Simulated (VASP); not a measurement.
Here is a VASP 6.6.1 calculation.

File INCAR:

```
  PREC = Accurate
  ENCUT = 520
  EDIFF = 1E-6
  ISMEAR = 0
  SIGMA = 0.2
  LREAL = F
  LASPH = T
  NELM = 100
  ALGO = Normal
  ISIF = 2
  LWAVE = F
  LCHARG = F
  GGA = PE
  NBANDS = 30
```

KPOINTS

```
regular mesh
0
Gamma
  5 5 5
```

Contents of POSCAR:

```
CuAu3
1.0
    3.9800000000      0.0000000000      0.0000000000
    0.0000000000      3.9800000000      0.0000000000
    0.0000000000      0.0000000000      3.9800000000
Cu Au
1 3
Direct
    0.0000000000      0.0000000000      0.0000000000
    0.0000000000      0.5000000000      0.5000000000
    0.5000000000      0.0000000000      0.5000000000
    0.5000000000      0.5000000000      0.0000000000
```

Potentials or basis: VASP PAW PBE potentials, release 64 (Cu, Au).

Launch:

```bash
$ cat potpaw_PBE.64/Cu/POTCAR potpaw_PBE.64/Au/POTCAR > POTCAR
$ mpirun -np 1 vasp_std > vasp.out
```

Question: Predict the pressure.

Answer: 8.1 GPa.

Question: Estimate the band gap on the k mesh.

Answer: None (metal or under the smearing width).

Spin-orbit coupling is left out, which matters for the levels of Au.

Cost: the PBE single point behind this (4 atoms in its input) took 9.9 s on one MPI rank of Intel Xeon 6975P-C (Granite Rapids). The host was shared with other jobs, which can slow a run.
